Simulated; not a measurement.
Runs of the program on Nb3In. The structure is orthorhombic, space group Cmmm (No. 65). The conventional cell has a = 3.475 Å, b = 4.650 Å, c = 9.453 Å, α = 90.00°, β = 90.00°, γ = 90.00°. Around In (site symmetry mmm) lie 4 In at 2.90 Å and 4 Nb at 2.98 Å. Nb (site symmetry mm2) has 8 Nb at 2.88 to 3.27 Å and 2 In at 2.98 Å as nearest neighbours. Around Nb (site symmetry mmm) lie 12 Nb at 2.88 to 3.27 Å. The cell comes from a database or a generator and needn't be the stable form of this composition.

```csv
task,level,cutoff (eV),basis error allowed,pressure (GPa),largest force (eV/Å)
band structure,LDA,220,0.002 eV/atom,-9.2,0.23
band structure,PBEsol,219,0.002 eV/atom,-5.7,0.21
single point,PBEsol,237,0.001 eV/atom,-5.7,0.21
band structure,r2SCAN,219,0.002 eV/atom,-1.6,(a)
```

Alike in all rows: potentials or basis all-electron LAPW, scalar-relativistic; no spin polarisation; cell as given; k mesh 10 × 10 × 3; smearing fermi-dirac 0.05 eV.

Question: Estimate the missing entries.

Answer: (a) 0.09.

Not every run made on this cell is shown here.

Time and hardware: 4 timed runs behind this (inputs of 4 atoms) took 47 to 95 s of wall time each, on 2 threads of AMD EPYC 7R43 (Zen 3) or Arm Neoverse V1. Of these: PBEsol single point, 47 s; PBEsol band structure, 95 s. The times give a sense of scale, and aren't a controlled comparison. The hosts were shared, and the program was a development build.
